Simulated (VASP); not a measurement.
# MnSi15C16 (a cell with a defect) in VASP: single point with PBE

Aim: the single point of MnSi15C16 (a cell with a defect) with PBE.

All numbers are computed with VASP 6.6.1; they aren't measurements. Logs are shortened: lines on timing, memory, paths and dates and some standing lists are left out, and cuts for length are marked.

### 1 The cell of the first run

The cell holds a defect, 32 atoms: a = 7.586 Å, b = 7.586 Å, c = 7.586 Å, α = 109.47°, β = 109.47°, γ = 109.47°.

### 2 Single point, PBE, collinear spin, typed start

File INCAR:

```
SYSTEM = MnSi15C16
PREC = Accurate
ENCUT = 520
EDIFF = 1E-6
ISMEAR = 0
SIGMA = 0.01
LREAL = Auto
LASPH = .TRUE.
NELM = 150
ALGO = Normal
ISIF = 2
LWAVE = .FALSE.
LCHARG = .FALSE.
ISPIN = 2
MAGMOM = 2 0 0 0 0 0 0 0 0 0 0 0 0 0 0 0 0 0 0 0 0 0 0 0 0 0 0 0 0 0 0 0
LORBIT = 11
LMAXMIX = 4
GGA = PE
NBANDS = 94
NELECT = 138.0
```

File KPOINTS:

```
regular mesh
0
G
  1 1 1
  0 0 0
```

File POSCAR:

```
MnSi15C16
1.0
   -4.3797259407     -4.3797259407      4.3797259407
    4.3797259407     -4.3797259407     -4.3797259407
    4.3797259407      4.3797259407      4.3797259407
Mn Si C
1 15 16
Direct
    0.2500000000      0.7500000000      0.2500000000
    0.0016753676      0.7500000000      0.5018315192
    0.5018315192      0.5016753676      0.2500000000
    0.2500000000      0.5016753676      0.5018315192
   -0.0018315192      0.4981684808      0.7498438484
    0.7500000000      0.7500000000      0.7500000000
    0.5018315192      0.7500000000      0.0016753676
    0.0016753676      0.0018315192      0.2500000000
    0.7500000000      0.2500000000      0.2500000000
    0.4983246324      0.2501561516      0.4983246324
    0.2500000000      0.2500000000      0.7500000000
   -0.0018315192      0.2498438484     -0.0018315192
    0.7498438484      0.4981684808     -0.0018315192
    0.7501561516     -0.0016753676      0.4983246324
    0.4983246324     -0.0016753676      0.7501561516
    0.2500000000      0.0018315192      0.0016753676
    0.2500000000      0.4946819673      0.2500000000
    0.0003267952      0.5003267952      0.5005825854
    0.4996732048      0.2502557902      0.2500000000
    0.2500000000      0.2502557902      0.4996732048
   -0.0005825854      0.2497442098      0.7497442098
    0.7497442098      0.4994174146      0.7497442098
    0.5005825854      0.5003267952      0.0003267952
    0.9946819673      0.7500000000      0.2500000000
    0.7502557902     -0.0003267952      0.2500000000
    0.5053180327      0.0053180327      0.5053180327
    0.2500000000     -0.0003267952      0.7502557902
    0.0003267952      0.0005825854      0.0003267952
    0.7497442098      0.2497442098     -0.0005825854
    0.7502557902      0.7500000000      0.4996732048
    0.4996732048      0.7500000000      0.7502557902
    0.2500000000      0.7500000000     -0.0053180327
```

Potentials or basis: VASP PAW PBE potentials, release 64 (Mn_pv, Si, C).

Run with:

```
$ cat potpaw_PBE.64/Mn_pv/POTCAR potpaw_PBE.64/Si/POTCAR potpaw_PBE.64/C/POTCAR > POTCAR
$ mpirun -np 1 vasp_gam > vasp.out
```

OUTCAR:

```text
SYSTEM = MnSi15C16
   PREC = Accurate
   ENCUT = 520
   EDIFF = 1E-6
   ISMEAR = 0
   LREAL = Auto
   LASPH = .TRUE.
   NELM = 150
   ISIF = 2
   ISPIN = 2
   LORBIT = 11
   GGA = PE
   NELECT = 138.0

 ion  position               nearest neighbor table
   1  0.250  0.750  0.250-  17 1.94  24 1.94  26 1.94  32 1.94   3 3.10   4 3.10   7 3.10   8 3.10
                            16 3.10  14 3.10  10 3.10  15 3.10   2 3.10   5 3.10  12 3.10  13 3.10
   2  0.002  0.750  0.502-  18 1.89  27 1.89  24 1.89  30 1.90   4 3.08  15 3.08   6 3.10   3 3.10
                            14 3.10   5 3.10  16 3.10  11 3.10   9 3.10   1 3.10  13 3.12   8 3.12
   3  0.502  0.502  0.250-  23 1.89  30 1.89  17 1.89  19 1.90   7 3.08  14 3.08   9 3.10  10 3.10
                            13 3.10   2 3.10  16 3.10   6 3.10  11 3.10   1 3.10   4 3.12  12 3.12
   4  0.250  0.502  0.502-  18 1.89  31 1.89  17 1.89  20 1.90   2 3.08  15 3.08  11 3.10   8 3.10
                            10 3.10   5 3.10   7 3.10   6 3.10   9 3.10   1 3.10  12 3.12   3 3.12
   5  0.998  0.498  0.750-  21 1.89  22 1.89  32 1.89  18 1.90  12 3.08  13 3.08   9 3.10  10 3.10
                             4 3.10   2 3.10  14 3.10  11 3.10   6 3.10   1 3.10   7 3.12  16 3.12
   6  0.750  0.750  0.750-  22 1.90  28 1.90  30 1.90  31 1.90   2 3.10   7 3.10  10 3.10  12 3.10
                            15 3.10  16 3.10   5 3.10   8 3.10  13 3.10  14 3.10   3 3.10   4 3.10
   7  0.502  0.750  0.002-  23 1.89  25 1.89  32 1.89  31 1.90   3 3.08  14 3.08   6 3.10   8 3.10
                            13 3.10   4 3.10  15 3.10   9 3.10  11 3.10   1 3.10  16 3.12   5 3.12
   8  0.002  0.002  0.250-  28 1.89  20 1.89  24 1.89  25 1.90  10 3.08  16 3.08   9 3.10   7 3.10
                            12 3.10  14 3.10   4 3.10  11 3.10   6 3.10   1 3.10   2 3.12  13 3.12
   9  0.750  0.250  0.250-  29 1.90  18 1.90  25 1.90  19 1.90   3 3.10   5 3.10   8 3.10  15 3.10
[... 17 lines left out ...]
  19  0.500  0.250  0.250-  10 1.89  16 1.89   9 1.90   3 1.90
  20  0.250  0.250  0.500-   8 1.89  10 1.89  11 1.90   4 1.90
  21  0.999  0.250  0.750-   5 1.89  12 1.89  11 1.90  14 1.90
  22  0.750  0.499  0.750-   5 1.89  13 1.89   6 1.90  10 1.90
[... 8 lines left out ...]
  31  0.500  0.750  0.750-   4 1.89  15 1.89   6 1.90   7 1.90
  32  0.250  0.750  0.995-   5 1.89   7 1.89  16 1.89   1 1.94

  LATTYP: Found a body centered cubic cell.
 ALAT       =     8.7594518814

  Lattice vectors:

 A1 = (  -4.3797259407,  -4.3797259407,   4.3797259407)
 A2 = (   4.3797259407,  -4.3797259407,  -4.3797259407)
 A3 = (   4.3797259407,   4.3797259407,   4.3797259407)

Analysis of symmetry for initial positions (statically):
=====================================================================
 Subroutine PRICEL returns:
 Original cell was already a primitive cell.

 Routine SETGRP: Setting up the symmetry group for a
 body centered cubic supercell.

 Subroutine GETGRP returns: Found 24 space group operations
 (whereof  2 operations were pure point group operations)
 out of a pool of 48 trial point group operations.

The static configuration has the point symmetry C_1h.
 The point group associated with its full space group is T_d .
[... 218 lines left out ...]
 fundamental gap:      0.0082782291
 Fermi energy:         9.0891185483

 spin component 1

 k-point     1 :       0.0000    0.0000    0.0000
  band No.  band energies     occupation
      1     -38.7215      1.00000
      2     -38.7215      1.00000
      3     -38.7215      1.00000
      4      -7.3963      1.00000
      5      -4.5502      1.00000
      6      -4.5502      1.00000
[... 73 lines left out ...]
     80      13.2270      0.00000
     81      13.2270      0.00000
 Fermi energy:         9.0891185483

 spin component 2

 k-point     1 :       0.0000    0.0000    0.0000
  band No.  band energies     occupation
      1     -38.7154      1.00000
      2     -38.7154      1.00000
      3     -38.7154      1.00000
      4      -7.3549      1.00000
      5      -4.5183      1.00000
      6      -4.5183      1.00000
[... 73 lines left out ...]
     80      13.3319      0.00000
     81      13.3319      0.00000
 [bands above 81 left out]

------------------------ aborting loop because EDIFF is reached ----------------------------------------

  FORCE on cell =-STRESS in cart. coord.  units (eV):
  Direction    XX          YY          ZZ          XY          YZ          ZX
  --------------------------------------------------------------------------------------
  -------------------------------------------------------------------------------------
  Total       13.5385517     13.5385517     13.5385517     -0.0000000      0.0000000      0.0000000
  in kB       64.5478815     64.5478815     64.5478815     -0.0000000      0.0000000      0.0000000
  external PRESSURE =      64.5478815 kB  Pullay stress =       0.0000000 kB

 VOLUME and BASIS-vectors are now :
 -----------------------------------------------------------------------------
  energy-cutoff  :      520.00
  volume of cell :      336.05
      direct lattice vectors                 reciprocal lattice vectors
    -4.379725941 -4.379725941  4.379725941     0.000000000 -0.114162394  0.114162394
     4.379725941 -4.379725941 -4.379725941     0.114162394 -0.114162394  0.000000000
     4.379725941  4.379725941  4.379725941     0.114162394  0.000000000  0.114162394

 POSITION                                       TOTAL-FORCE (eV/Angst)
 -----------------------------------------------------------------------------------
      3.28479     -3.28479     -1.09493        -0.000000      0.000000      0.000000
      5.47534     -1.09425     -1.07957        -0.007746     -0.007746     -0.018098
      1.09425     -3.30015      1.09562         0.007746      0.018098     -0.007746
      3.30015     -1.09425      1.09562        -0.018098     -0.007746     -0.007746
      1.09425     -3.26944      5.47397         0.007746     -0.018098      0.007746
      3.28479     -3.28479      3.28479        -0.000000      0.000000      0.000000
[... 24 lines left out ...]
      4.38228     -2.18731      2.18955        -0.107372     -0.107372      0.078214
      6.54630     -0.02329      2.16657         0.228939      0.228939      0.228939
 -----------------------------------------------------------------------------------
    total drift:                               -0.000006      0.000002     -0.000006

  FREE ENERGIE OF THE ION-ELECTRON SYSTEM (eV)
  ---------------------------------------------------
  free  energy   TOTEN  =      -229.4175030837 eV

  energy  without entropy=     -229.4012167427  energy(sigma->0) =     -229.40935991

 total charge

# of ion       s       p       d       tot
------------------------------------------
    1        0.409   6.343   5.295  12.047
    2        0.708   0.976   0.000   1.684
    3        0.708   0.976   0.000   1.684
    4        0.708   0.976   0.000   1.684
    5        0.708   0.976   0.000   1.684
    6        0.709   0.964   0.000   1.673
[... 24 lines left out ...]
   31        0.829   1.718   0.000   2.546
   32        0.847   1.657   0.000   2.504
--------------------------------------------------
tot         24.364  48.185   5.295  77.843

 magnetization (x)

# of ion       s       p       d       tot
------------------------------------------
    1       -0.000   0.021   0.000   0.021
    2       -0.000   0.005   0.000   0.005
    3       -0.000   0.005   0.000   0.005
    4       -0.000   0.005   0.000   0.005
    5       -0.000   0.005   0.000   0.005
    6        0.000   0.007   0.000   0.007
[... 24 lines left out ...]
   31        0.004  -0.002   0.000   0.002
   32        0.001   0.010   0.000   0.011
--------------------------------------------------
tot          0.055   0.112   0.000   0.167
```

stdout:

```text
POSCAR found type information on POSCAR MnSiC
 POSCAR found :  3 types and      32 ions
 scaLAPACK will be used
 LDA part: xc-table for (Slater+PW92), standard interpolation
 POSCAR, INCAR and KPOINTS ok, starting setup
 FFT: planning ... GRIDC
 FFT: planning ... GRID_SOFT
 FFT: planning ... GRID
 WAVECAR not read
 entering main loop
 the old and the new charge density differ
 old charge density:   137.00000 new  138.00000
    0.506E+01
```

Run time: 4.7 min. Hardware: 1 thread of Intel Xeon 6975P-C (Granite Rapids), shared host; peak memory 0.55 GiB.

What came out:

| Property | Result |
| --- | --- |
| Free energy | -229.4175 eV |
| Largest force | 0.397 eV/Å |
| Band gap on the k mesh | 0.01 eV, direct |
| Net moment | 0.90 μB per cell |
| Site moments | Mn +0.02; Si +0.01; C +0.01, +0.00 μB |
| Valence electrons inside the program's atomic spheres | Mn 12.05; Si 1.68, 1.67; C 2.50, 2.55 |

Forces in eV/Å, atoms in the order of the input:
```
Mn   0.000  0.000  0.000
Si  -0.008 -0.008 -0.018
Si   0.008  0.018 -0.008
Si  -0.018 -0.008 -0.008
Si   0.008 -0.018  0.008
Si   0.000  0.000  0.000
Si   0.008  0.008 -0.018
Si  -0.008  0.018  0.008
Si   0.000  0.000  0.000
Si  -0.008  0.008  0.018
Si   0.000  0.000  0.000
Si   0.008 -0.008  0.018
Si   0.018 -0.008  0.008
Si   0.018  0.008 -0.008
Si  -0.008 -0.018 -0.008
Si  -0.018  0.008  0.008
C    0.229 -0.229 -0.229
C   -0.107  0.078 -0.107
C   -0.107 -0.078  0.107
C    0.078  0.107  0.107
C   -0.078 -0.107  0.107
C    0.107 -0.107 -0.078
C   -0.078  0.107 -0.107
C   -0.229 -0.229  0.229
C    0.107 -0.078 -0.107
C   -0.229  0.229 -0.229
C    0.078 -0.107 -0.107
C   -0.107  0.107 -0.078
C    0.107  0.078  0.107
C    0.107  0.107  0.078
C   -0.107 -0.107  0.078
C    0.229  0.229  0.229
```

Caveat: the cell carries a net charge on a neutralising background, which shifts energy and pressure; the cell is charged against a uniform background, so pressure and absolute levels hang on convention; the starting moments collapsed, and a magnetic state may lie lower.
